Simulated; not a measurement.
Write the native input for the program that does the following.

```yaml
Task: single point
Functional: PBEsol
Potentials_or_basis: built-in PAW
Cutoff: "420 eV (not typed: the program's choice for these potentials)"
k_mesh: 7 × 7 × 7
Occupations: fermi-dirac, width 0.05 eV
Spin: non-collinear spin, random start
Starting_moments: "[[-1.746, -3.616, -3.46], [0.028, -0.749, -0.013], [-0.049, -0.673, -0.349], [0.0, 0.0, -0.0], [-0.0, -0.0, -0.0]] μB"
```

The system is GdSi2Ru2.

```
Gd Ru Si
1.0
    -2.08809    2.08809    4.80359
     2.08809   -2.08809    4.80359
     2.08809    2.08809   -4.80359
Gd Ru Si
1 2 2
Direct
  0.00000 0.00000 0.00000
  0.75000 0.25000 0.50000
  0.25000 0.75000 0.50000
  0.63350 0.63350 0.00000
  0.36650 0.36650 0.00000
```

The cell is a database's computed one.

The input as run:

input.yaml

```yaml
crystal:
  lattice:
    - [-2.0880941803, 2.0880941803, 4.8035851162]
    - [2.0880941803, -2.0880941803, 4.8035851162]
    - [2.0880941803, 2.0880941803, -4.8035851162]
  atoms:
    - { symbol: Gd, position: [0.0, 0.0, 0.0], spin: 5.301, spin_axis: [-1.746, -3.616, -3.46] }
    - { symbol: Ru, position: [0.75, 0.25, 0.5], spin: 0.75, spin_axis: [0.028, -0.749, -0.013] }
    - { symbol: Ru, position: [0.25, 0.75, 0.5], spin: 0.76, spin_axis: [-0.049, -0.673, -0.349] }
    - { symbol: Si, position: [0.63350011, 0.63350011, 0.0] }
    - { symbol: Si, position: [0.36649989, 0.36649989, 0.0] }
hamiltonian:
  xc: pbesol
  pseudopotentials: { kind: paw }
magnetization:
  noncollinear: true
  spin_orbit: false
kpoints:
  mp_grid: { grid: [7, 7, 7] }
scf:
  occupations: { method: fermi_dirac, width: 0.05 }
output:
  forces: true
  stress: true
  eigenvalues: true
```

Potentials or basis: built-in PAW.

Command:

```bash
$ dft run input.yaml --threads 2 --pin off --max-ram 5632MiB --backend cpu --events-out ev --progress --plain --runs-dir out
```

Results of the run:

| Item | Value |
| --- | --- |
| Pressure | -3.1 GPa |
| Largest force | 0.040 eV/Å |
| Band gap on the k mesh | none (metal or under the smearing width) |
| Net moment | 7.08 μB per cell |
| Absolute moment | 7.16 μB per cell |

Caveat: spin-orbit coupling is left out, which moves the levels of the heavy elements; without U or exact exchange the f levels are misplaced, which can shift volumes; the PAW data sets come from PBE, with cores solved anew for the run's functional, which leaves a small shift of forces and pressure.

It took 13 min on 2 threads of Intel(R) Xeon(R) Processor @ 2.50GHz (Skylake/Cascade Lake) (shared host), peak memory 0.94 GiB.
